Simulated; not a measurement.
**Response of YN to small distortions**

```
Y N
1.0
     0.00000    2.43850    2.43850
     2.43850    0.00000    2.43850
     2.43850    2.43850    0.00000
Y N
1 1
Direct
  0.00000 0.00000 0.00000
  0.50000 0.50000 0.50000
```

Atoms are numbered in the order listed.

The geometry is COD entry 9008768, unchecked; take it as a test cell.

Computed with DFT, LDA, PAW with the program's default frozen-core files, scalar-relativistic.

Numerical set-up: a Γ-centred 9×9×9 k mesh, Fermi–Dirac smearing of 0.03 eV, cutoff 420 eV, no spin polarisation; the PAW files were made with PBE, and the program remakes their frozen cores for this functional.

The unchanged cell is at -5.96 GPa.

Semilocal functionals give too small gaps.

x, y and z are the Cartesian axes of the cell as listed; fractional coordinates follow a strain, and an engineering shear is twice the off-diagonal strain component.

Vzz stands for the principal value of largest size of the field-gradient tensor, whatever its axis.

Spin–orbit coupling is left out, which moves gradients at and beside heavy atoms by some per cent and at worst by a factor of two.

With equal xy, yz and zx engineering shear strains of -3 %: energy change +14.6 meV/atom; stress change (xx, yy, zz, yz, xz, xy) 0.01, 0.01, 0.01, 3.56, 3.56, 3.56 GPa, compression positive; Vzz in 10²¹ V/m²: Y1 0 → 1.61 (η = 0.00), N2 0 → -0.22 (η = 0.00).

With this change (equal xy, yz and zx engineering shear strains of -1 %), what becomes of the energy and stress and field gradients?

Energy change +1.6 meV/atom; stress change (xx, yy, zz, yz, xz, xy) 0.00, 0.00, 0.00, 1.24, 1.24, 1.24 GPa, compression positive; Vzz in 10²¹ V/m²: Y1 0 → 0.54 (η = 0.00), N2 0 → -0.08 (η = 0.00).

With equal xy, yz and zx engineering shear strains of +2 %: energy change +6.8 meV/atom; stress change (xx, yy, zz, yz, xz, xy) 0.01, 0.01, 0.01, -2.64, -2.64, -2.64 GPa, compression positive; Vzz in 10²¹ V/m²: Y1 0 → -1.07 (η = 0.00), N2 0 → 0.20 (η = 0.00).

With this change (equal xy, yz and zx engineering shear strains of -2 %), what becomes of the energy and stress and field gradients?

Energy change +6.6 meV/atom; stress change (xx, yy, zz, yz, xz, xy) 0.00, 0.00, 0.00, 2.43, 2.43, 2.43 GPa, compression positive; Vzz in 10²¹ V/m²: Y1 0 → 1.07 (η = 0.00), N2 0 → -0.16 (η = 0.00).

With this change (equal xy, yz and zx engineering shear strains of +1 %), what becomes of the energy and stress and field gradients?

Energy change +1.7 meV/atom; stress change (xx, yy, zz, yz, xz, xy) 0.00, 0.00, 0.00, -1.29, -1.29, -1.29 GPa, compression positive; Vzz in 10²¹ V/m²: Y1 0 → -0.53 (η = 0.00), N2 0 → 0.10 (η = 0.00).

With equal xy, yz and zx engineering shear strains of +3 %: energy change +15.6 meV/atom; stress change (xx, yy, zz, yz, xz, xy) 0.01, 0.01, 0.01, -4.02, -4.02, -4.02 GPa, compression positive; Vzz in 10²¹ V/m²: Y1 0 → -1.60 (η = 0.00), N2 0 → 0.31 (η = 0.00).

Run times: 7 timed runs behind this (inputs of 2 atoms) needed 4.2 to 7.5 s of wall time each (median 4.3 s), on one thread of Arm Neoverse N1 or Intel Xeon 6975P-C (Granite Rapids). Launch command: `dft run input.yaml --threads 1 --pin off --max-ram 3072MiB --backend cpu --events-out ev --progress --plain --runs-dir out`. The hosts were shared, so the times are rough. The program was a development build.
